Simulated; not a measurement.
Crystal: SiO2.

```
Si O
1.0
     4.23317    0.00000    0.00000
     0.00000    4.23317    0.00000
     0.00000    0.00000    2.69349
Si O
2 4
Cartesian
  0.0000 0.0000 0.0000
  2.1166 2.1166 1.3467
  3.4155 0.8177 1.3467
  1.2989 1.2989 0.0000
  0.8177 3.4155 1.3467
  2.9343 2.9343 0.0000
```

The cell comes from a database or a generator and needn't be the stable form of this composition.

Program: an electronic-structure code. Alike in all runs: task band structure; potentials or basis all-electron LAPW, scalar-relativistic; no spin polarisation; cell as given; k mesh 6 × 6 × 10; smearing fermi-dirac 0.05 eV; basis error allowed 0.002 eV/atom.

Q: Order these runs on this cell by their pressure, lowest first.
A. level PBE; cutoff (eV) 412
B. level LDA; cutoff (eV) 413
C. level PBEsol; cutoff (eV) 412
D. level r2SCAN; cutoff (eV) 412

A: B (-13.9 GPa), D (-9.6 GPa), C (-6.7 GPa), A (-0.1 GPa).

Timing: 4 timed runs behind this (inputs of 6 atoms) took 14 to 18 s of wall time each, on 4 threads of AMD EPYC 7R43 (Zen 3). The hosts were shared, so the times are rough. The program was a development build.
